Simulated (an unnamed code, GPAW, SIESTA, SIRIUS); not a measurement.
**TiSi: programs and potentials compared**

```
CELL_PARAMETERS angstrom
3.79895 0.00000 0.00000
0.00000 1.80670 2.13948
0.00000 -1.80670 2.13948
ATOMIC_POSITIONS crystal
Ti 0.00000 0.04484 0.04484
Si 0.50000 0.55666 0.55666
```

The cell comes from a database or a generator and needn't be the stable form of this composition.

Alike in all runs: task single point; functional PBEsol; k mesh 7 × 10 × 10; occupations fermi-dirac, width 0.05 eV; no spin polarisation; no spin-orbit coupling. Pressure is positive in compression and, in plane waves, holds the error of the finite cutoff.

| program and potentials | plane-wave cutoff (eV) | notes | pressure (GPa) |
| --- | --- | --- | --- |
| GPAW, PAW data sets generated for this functional | 600 | - | -4.30 |
| SIRIUS, PseudoDojo 0.4.1 PBEsol standard (scalar relativistic) | 1152 | - | -4.51 |
| SIESTA, files PseudoDojo sr-pbesol-0.4.1-standard, DZP (energy shift 0.003 Ry; two zetas on semicore shells) | - | atomic basis | -3.91 |
| unnamed code, all-electron LAPW, scalar-relativistic | - | - | -4.48 |

Force on atom 1 (Ti), eV/Å:

| program and potentials | x | y | z |
| --- | --- | --- | --- |
| GPAW, PAW data sets generated for this functional | 0.000 | 0.000 | 0.043 |
| SIRIUS, PseudoDojo 0.4.1 PBEsol standard (scalar relativistic) | 0.000 | 0.000 | 0.042 |
| SIESTA, files PseudoDojo sr-pbesol-0.4.1-standard, DZP (energy shift 0.003 Ry; two zetas on semicore shells) | 0.000 | 0.000 | 0.048 |
| unnamed code, all-electron LAPW, scalar-relativistic | 0.000 | 0.000 | 0.042 |

The pressure spans -4.51 (SIRIUS, PseudoDojo 0.4.1 PBEsol standard (scalar relativistic)) to -3.91 GPa (SIESTA, files PseudoDojo sr-pbesol-0.4.1-standard, DZP (energy shift 0.003 Ry; two zetas on semicore shells)), with all-electron results at -4.48. Rows in atomic bases carry the error of their basis and grid, which can be large.

Differences between rows come from potentials, basis sets and numerical settings, since the functional is the same but for its coding. Runs on potential files found faulty are left out.

Wall time with 2 atoms in the input: PBEsol single point in the unnamed code, 25 s, on one thread of Arm Neoverse V1 or Arm Neoverse V2. The hosts were shared, so the times are rough. The unnamed code was a development build.
